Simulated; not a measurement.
CsFe2As2, 5 atoms in the cell. Symmetry: Immm, No. 71, orthorhombic system. Conventional cell: a = 3.672 Å, b = 3.819 Å, c = 16.013 Å, α = 90.00°, β = 90.00°, γ = 90.00°. Cs (site symmetry mmm) has 8 As at 3.64 Å and 4 Cs at 3.67 to 3.82 Å as nearest neighbours. As (site symmetry mm2) has 4 Fe at 2.38 to 2.43 Å as nearest neighbours. Fe (site symmetry mm2) has 4 As at 2.38 to 2.43 Å and 4 Fe at 2.65 Å as nearest neighbours. The cell is a database's computed one. The cell isn't the ideal one: strained by +4 %.

| Property | Result |
| --- | --- |
| Program | unnamed code |
| Task | relaxation of the atoms |
| Functional | PBE |
| Potentials or basis | built-in PAW |
| Cutoff | 420 eV (not typed: the program's choice for these potentials) |
| k mesh | 7 × 7 × 7 |
| Occupations | fermi-dirac, width 0.05 eV |
| Spin | collinear spin, ferromagnetic start |
| Starting moments | [0.0, 0.0, 0.0, 3.0, 3.0] μB |

Potentials or basis: built-in PAW.

Run with:

```sh
$ dft run input.yaml --threads 2 --pin off --max-ram 5632MiB --backend cpu --events-out ev --progress --plain --runs-dir out
```

Hardware: 2 threads of Arm Neoverse V1, with other jobs on the host.

**Question.** Estimate the wall time of this run.

**Answer.** Run time: 99 s on 2 threads of Arm Neoverse V1 (shared host), peak memory 0.77 GiB. Counts: scf iterations 36, plane waves 2203, k points 64, bands 47, ion steps 4.
